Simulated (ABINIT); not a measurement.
AgAu:

```
Au Ag
1.0
     2.93517    0.00000    0.00000
    -1.46758    2.54193    0.00000
     0.00000    0.00000    4.69691
Au Ag
1 1
Direct
  0.66667 0.33333 0.00000
  0.00000 0.00000 0.50000
```

The cell comes from a database or a generator and needn't be the stable form of this composition.

| Item | Value |
| --- | --- |
| Program | ABINIT 10.8.3 (patched build) |
| Task | relaxation of cell and atoms |
| Functional | LDA |
| Potentials or basis | JTH PAW LDA v2.0 |
| Cutoff | 544 eV |
| k mesh | 10 × 10 × 6 |
| Occupations | fermi-dirac, width 0.05 eV |
| Spin | no spin polarisation |

At the start: pressure -9.2 GPa; volume 17.52 Å³/atom.

Task: Where does the relaxation end?

Result: Over 8 steps the energy falls by 38.4 meV/atom and the volume is 16.34 Å³/atom (-6.8 %); space group P-6m2 (No. 187, to 0.05 Å).

Step by step:
```tsv
step	energy change (eV)	largest force (eV/Å)	pressure (GPa)	volume (Å³)
1	0.0000	0.0000	-9.21	35.04
2	-0.0470	0.0000	-5.93	34.07
3	-0.0743	0.0000	1.24	32.44
4	-0.0755	0.0000	0.01	32.68
5	-0.0759	0.0000	-0.12	32.71
6	-0.0768	0.0000	-0.15	32.71
7	-0.0769	0.0000	-0.03	32.68
8	-0.0769	0.0000	0.00	32.67
```

Final structure:
```cif
data_structure
_symmetry_space_group_name_H-M 'P 1'
_symmetry_Int_Tables_number 1
_cell_length_a 2.8483
_cell_length_b 2.8483
_cell_length_c 4.6505
_cell_angle_alpha 90.000
_cell_angle_beta 90.000
_cell_angle_gamma 120.000
_cell_volume 32.67
loop_
_atom_site_label
_atom_site_type_symbol
_atom_site_fract_x
_atom_site_fract_y
_atom_site_fract_z
_atom_site_occupancy
Au1 Au 0.66667 0.33333 0.00000 1
Ag1 Ag 0.00000 0.00000 0.50000 1
```

The LDA cell relaxation behind this (2 atoms in its input) needed 4.5 min of wall time on one thread of Arm Neoverse V2. Command: `abinit run.abi > log 2>&1`. The host was shared with other jobs.
